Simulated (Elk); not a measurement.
CoSi: near-edge spectrum at the Co L3 edge

```yaml
crystal:
  lattice:
    - [2.78133, 0.00000, 0.00000]
    - [0.00000, 2.78133, 0.00000]
    - [0.00000, 0.00000, 2.78133]
  atoms:
    - { symbol: Co, position: [0.00000, 0.00000, 0.00000] }
    - { symbol: Si, position: [0.50000, 0.50000, 0.50000] }
```

Atom numbers follow the list: Co1, Si2.

The conventional cell has a = 2.781 Å, b = 2.781 Å, c = 2.781 Å, α = 90.00°, β = 90.00°, γ = 90.00°. Co (atom 1) has 8 Si at 2.41 Å as nearest neighbours. Si (atom 2) has 8 Co at 2.41 Å as nearest neighbours.

The cell is the one relaxed in the Materials Project (mp-22746), not relaxed further here; entries there can be hypothetical.

Method: DFT, PBE, all-electron APW+lo, Dirac cores, scalar-relativistic bands with second-variational spin-orbit coupling in Elk 11.2.3 with local patches.

Numerical set-up: a Γ-centred 12×12×12 k mesh, Fermi–Dirac smearing of 0.272 eV, R·Kmax = 8 on the mean sphere radius, lmax = 10, spin-polarised from start moments Co1 up (the moments died away, and the run ended non-magnetic); Elk's stock basis has no local orbital for empty d or f shells, so empty levels can lie too high; no run of a second program bears this one out, and levels, gaps and moments can depend on Elk's basis and start; second-variational spin–orbit splittings of p shells run somewhat low.

The Co 2p shell is put among the bands by a local orbital, and Im ε is summed over dipole transitions between independent particles: no core hole and no many-body shifts, Lorentzian width 0.27 eV, then smoothed by a Gaussian of σ = 0.45 eV. The mean is that of the xx, yy and zz components. Energies count from the threshold (the core level to the lowest empty state), 758 eV on the Kohn–Sham scale; measured edges lie higher. Transitions from the deeper spin–orbit partner start 14.6 eV higher and lie outside the range shown. Heights depend on the basis, and the smearing of the occupations adds weight just under the threshold. Peak positions grow less certain, by 1 to 2 eV, past some 12 eV over an onset, and fine ripples come from the finite k mesh.

Q: Where do the distinct peaks (prominence of 5 units or more within the range shown) of the orientation-averaged spectrum lie (height, with the largest as 100)?

A: 0.3 eV (84), 2.0 eV (100).

Q: Tabulate the spectrum, scaled to 100 at the maximum of the mean.

A: 
| E − threshold (eV) | mean |
| --- | --- |
| -1.5 | 12 |
| -0.4 | 62 |
| 0.6 | 80 |
| 1.7 | 96 |
| 2.7 | 87 |
| 3.8 | 68 |
| 4.8 | 56 |
| 5.9 | 43 |
| 6.9 | 33 |
| 8.0 | 29 |
| 9.0 | 22 |
| 10.1 | 21 |
| 11.1 | 21 |
| 12.2 | 23 |
| 13.2 | 22 |

Run time: the Elk run behind this (2 atoms in its input) took 38 min on one thread (processor not recorded). The command was `OMP_NUM_THREADS=1 elk`.
